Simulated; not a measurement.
ZnCdSeS: the gap against volume

ZnCdSeS, P3m1, a = 4.089 Å, c = 6.830 Å. The structure is a Materials Project entry; whether it is the stable form wasn't checked. The program: PBE, PAW, 420 eV, Γ-centred 12×12×6 mesh on 4 atoms, Gaussian smearing 0.02 eV; no spin polarisation. Shape and atoms are relaxed at each volume; x = ln(V/V0) with V0 = 24.722 Å³/atom. The gap is read at the mesh points alone.

| x | gap y (eV) |
| --- | --- |
| -0.0943 | 0.728 |
| -0.0619 | ? |
| -0.0305 | 0.641 |
| 0.0000 | 0.595 |
| 0.0296 | 0.551 |
| 0.0583 | 0.509 |

Question: Fit a straight line to the other rows, give the volume deformation potential of the gap and its pressure coefficient, and predict the missing gap. B0 = 51.8 GPa.

Answer: Means x = -0.007380, y = 0.60480; Σ(Δx)² = 0.01383, ΣΔxΔy = -0.01990; the slope is their ratio. y = 0.5942 − 1.439 x. The slope is the deformation potential a = dE_g/d ln V = -1.44 eV, and dE_g/dP = −a/B0 = 27.8 meV/GPa. At x = -0.0619 the fit asked for gives 0.683 eV. The run gave 0.684 eV, so the fit is 0.001 eV too low, within the rms miss on the fitted rows (0.002 eV).

Spin-orbit coupling is left out; it would lift a valence top of Se p states by 0.1 to 0.15 eV. Semilocal functionals give gaps under the measured ones; changes of the gap mostly carry over better.

Wall-clock times with 4 atoms in the input, where recorded: PBE fixed-volume relaxation (5 runs), 3.6 to 4.3 min each; PBE cell relaxation, 4.5 min. They ran on one thread of Arm Neoverse N1. The times give a sense of scale, and aren't a controlled comparison. The hosts were shared with other jobs. The program was a development build.
